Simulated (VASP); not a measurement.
A run of VASP 6.6.1 is set up as follows.

INCAR

```
SYSTEM = Th
PREC = Accurate
ENCUT = 520
EDIFF = 1E-8
ISMEAR = -1
SIGMA = 0.03
LREAL = .FALSE.
LASPH = .TRUE.
NELM = 60
ALGO = Fast
ISIF = 2
LWAVE = .FALSE.
LCHARG = .FALSE.
GGA = PE
LEFG = .TRUE.
NBANDS = 12
```

File KPOINTS:

```
regular mesh
0
G
  14 14 14
  0 0 0
```

The input POSCAR:

```
Th
1.0
   -2.0719842413      2.0719842413      2.0719842413
    2.0719842413     -2.0719842413      2.0719842413
    2.0719842413      2.0719842413     -2.0719842413
Th
1
Direct
    0.0000000000      0.0000000000      0.0000000000
```

Potentials or basis: VASP PAW PBE potentials, release 64 (Th).

The run is started by

```console
$ cat potpaw_PBE.64/Th/POTCAR > POTCAR
$ mpirun -np 1 vasp_std > vasp.out
```

Task: What does it give for the band gap on the k mesh?

Result: None (metal or under the smearing width).

Task: Predict the pressure.

Result: -4.2 GPa.

Electric field gradients, principal values (V/Å²):
```
atom    Vxx    Vyy    Vzz
1 Th  0.000  0.000  0.000
```

Caveat: spin-orbit coupling is left out, which moves the levels of the heavy elements.

Time and hardware: the VASP run behind this needed 1.7 min on one MPI rank of Intel Xeon Platinum 8488C (Sapphire Rapids). The host was shared, so the time is rough.
